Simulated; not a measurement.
Zn$_{3}$P$_{2}$: pressure against volume

Zn$_{3}$P$_{2}$, Pn-3m, a = 5.617 Å. The structure is a COD entry; whether it is the stable form wasn't checked. The program: PBEsol, PAW, 420 eV, Γ-centred 6×6×6 mesh on 10 atoms, Gaussian smearing 0.10 eV; no spin polarisation. Symmetry fixes shape and atoms, so the cell is only scaled; pressure is positive in compression.

```tsv
V (Å³/atom)	P (GPa)
15.597	?
16.128	9.55
16.660	5.80
17.192	2.64
17.723	-0.01
18.255	-2.23
18.787	-4.11
19.496	-6.17
```

Take V0 = 17.723 Å³/atom, count pressures from its P0 = -0.01 GPa, fit the third-order Birch–Murnaghan form to the other rows, and predict the missing pressure.

With the Eulerian strain f = ½[(V0/V)^(2/3) − 1] and y = (P − P0)/[3f(1 + 2f)^(5/2)], the form is the line y = B0 + 1.5 B0 (B0′ − 4) f. Rows (f, y): 0.03244, 83.9; 0.02105, 83.0; 0.01024, 82.0; -0.00976, 79.6; -0.01906, 79.0; -0.03079, 78.2. Means f = 0.0006867, y = 80.950; Σ(Δf)² = 0.003004, ΣΔfΔy = 0.2846; the slope is their ratio. y = 80.88 + 94.74 f GPa, so B0 = 80.9 GPa and B0′ = 4 + 2 × (94.74)/(3 × 80.88) = 4.78. At V = 15.597, f = 0.04446, y = 85.09 and P = 14.03 GPa. The run gave 13.99 GPa, so the fit is 0.04 GPa too high, a small miss on the scale of the series.

Wall time of the runs with 10 atoms in the input, where recorded: PBEsol single point (7 runs), 2.8 to 8.5 s each; PBEsol cell relaxation, 14 s. They ran on 2 threads of AMD EPYC 9R45 (Zen 5) or Arm Neoverse V2. The times give a sense of scale, and aren't a controlled comparison. The hosts were shared, so the times are rough. The program was a development build.
